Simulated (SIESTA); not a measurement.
Set up this calculation in SIESTA 5.4.2, as the native input.

| Property | Result |
| --- | --- |
| Task | band structure |
| Functional | PBEsol |
| Potentials or basis | PseudoDojo 0.4 standard (PBEsol files) |
| Basis | DZP (energy shift 0.003 Ry; two zetas on semicore shells) |
| Grid cutoff | 800 Ry |
| Energy shift | 0.003 Ry |
| k mesh | 7 × 7 × 7 |
| Occupations | fermi-dirac, width 0.05 eV |
| Spin | no spin polarisation |

The system is TlCl.

```
Tl Cl
1.0
     3.83400    0.00000    0.00000
     0.00000    3.83400    0.00000
     0.00000    0.00000    3.83400
Tl Cl
1 1
Direct
  0.00000 0.00000 0.00000
  0.50000 0.50000 0.50000
```

The input as run:

TlCl.fdf

```
SystemName                      TlCl
SystemLabel                     TlCl
NumberOfSpecies                 2
NumberOfAtoms                   2
%block ChemicalSpeciesLabel
  1  81 Tl
  2  17 Cl
%endblock ChemicalSpeciesLabel

LatticeConstant                 1.0 Ang
%block LatticeVectors
     3.8340000000     0.0000000000     0.0000000000
     0.0000000000     3.8340000000     0.0000000000
     0.0000000000     0.0000000000     3.8340000000
%endblock LatticeVectors
AtomicCoordinatesFormat         Fractional
%block AtomicCoordinatesAndAtomicSpecies
     0.0000000000     0.0000000000     0.0000000000  1  Tl
     0.5000000000     0.5000000000     0.5000000000  2  Cl
%endblock AtomicCoordinatesAndAtomicSpecies

%block kgrid.MonkhorstPack
    7   0   0  0.0
    0   7   0  0.0
    0   0   7  0.0
%endblock kgrid.MonkhorstPack
XC.Functional                   GGA
XC.Authors                      PBEsol
PAO.BasisSize                   DZP
PAO.EnergyShift                 0.003 Ry
Mesh.Cutoff                     800 Ry
OccupationFunction              FD
ElectronicTemperature           0.05 eV
MaxSCFIterations                120
SCF.MustConverge                false
SCF.Mixer.Method                Pulay
SCF.Mixer.Weight                0.25
SCF.Mixer.History               8
SCF.DM.Tolerance                5.0e-05
SCF.H.Tolerance                 1.0e-03 eV
WriteForces                     true
Charge.Mulliken                 end
BandLinesScale                  ReciprocalLatticeVectors
%block BandLines
    1    0.000000   0.000000   0.000000  \Gamma
   11    0.000000   0.500000   0.000000  X
   11    0.500000   0.500000   0.000000  M
   15    0.000000   0.000000   0.000000  \Gamma
   18    0.500000   0.500000   0.500000  R
   15    0.000000   0.500000   0.000000  X
    1    0.500000   0.500000   0.000000  M
   11    0.500000   0.500000   0.500000  R
%endblock BandLines
%block PAO.Basis
  Tl 4
  n=6 0 2
    6.602 0.000
  n=6 1 2
    9.500 0.000
  n=5 2 2
    4.502 0.000
  n=6 2 1
    9.500
%endblock PAO.Basis
```

Potentials or basis: PseudoDojo 0.4 standard (PBEsol files), DZP (energy shift 0.003 Ry; two zetas on semicore shells).

Run with:

```bash
$ siesta TlCl.fdf > TlCl.out 2>&1
```

Results of the run:

The pressure is -1.4 GPa and the band gap along the path is 1.95 eV, direct.

Caveat: spin-orbit coupling is left out, which moves the levels of the heavy elements; the basis of atomic orbitals isn't converged, which shifts pressures, moduli and gaps.

Run time: 58 s on 1 thread of Arm Neoverse V2, with other jobs on the host, peak memory 0.42 GiB.
